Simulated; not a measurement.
# SnSb: the cost of one run

Computed with an electronic-structure code (DFT, levels as named, plane waves, PAW, unless a step's input says otherwise).

### 1 The starting structure

The structure is cubic, space group Fm-3m (No. 225). Conventional cell: a = 6.130 Å, b = 6.130 Å, c = 6.130 Å, α = 90.00°, β = 90.00°, γ = 90.00°. Sn (site symmetry m-3m) has 6 Sb at 3.06 Å as nearest neighbours. Sb (site symmetry m-3m) is surrounded by 6 Sn at 3.06 Å.

As a file:

```
CELL_PARAMETERS angstrom
0.00000 3.06500 3.06500
3.06500 0.00000 3.06500
3.06500 3.06500 0.00000
ATOMIC_POSITIONS crystal
Sn 0.00000 0.00000 0.00000
Sb 0.50000 0.50000 0.50000
```

### 2 Relaxation with PBE

The input, input.yaml:

```yaml
crystal:
  lattice:
    - [0.0, 3.065, 3.065]
    - [3.065, 0.0, 3.065]
    - [3.065, 3.065, 0.0]
  atoms:
    - { symbol: Sn, position: [0.0, 0.0, 0.0] }
    - { symbol: Sb, position: [0.5, 0.5, 0.5] }
  symmetry: { tolerance: 0.0003 }
hamiltonian:
  xc: pbe
  pseudopotentials: { kind: paw, paw: { folder: soft_1 } }
basis:
  ecutwfc: 420
magnetization:
  spin_polarized: false
scf:
  occupations: { method: fermi_dirac, width: 0.1 }
kpoints:
  mp_grid: { grid: [9, 9, 9], shift: [0, 0, 0] }
output:
  forces: true
  stress: true
  eigenvalues: true
relax:
  max_steps: 60
  cell: {}
```

Command:

```bash
$ dft run input.yaml --threads 2 --pin off --max-ram 5632MiB --backend cpu --events-out ev --progress --plain --runs-dir out
```

What time and memory should one allow on 2 threads of Intel Xeon Platinum 8375C at 2.90GHz (Ice Lake), shared host?

About 4.5 s, with a peak of 0.41 GiB.
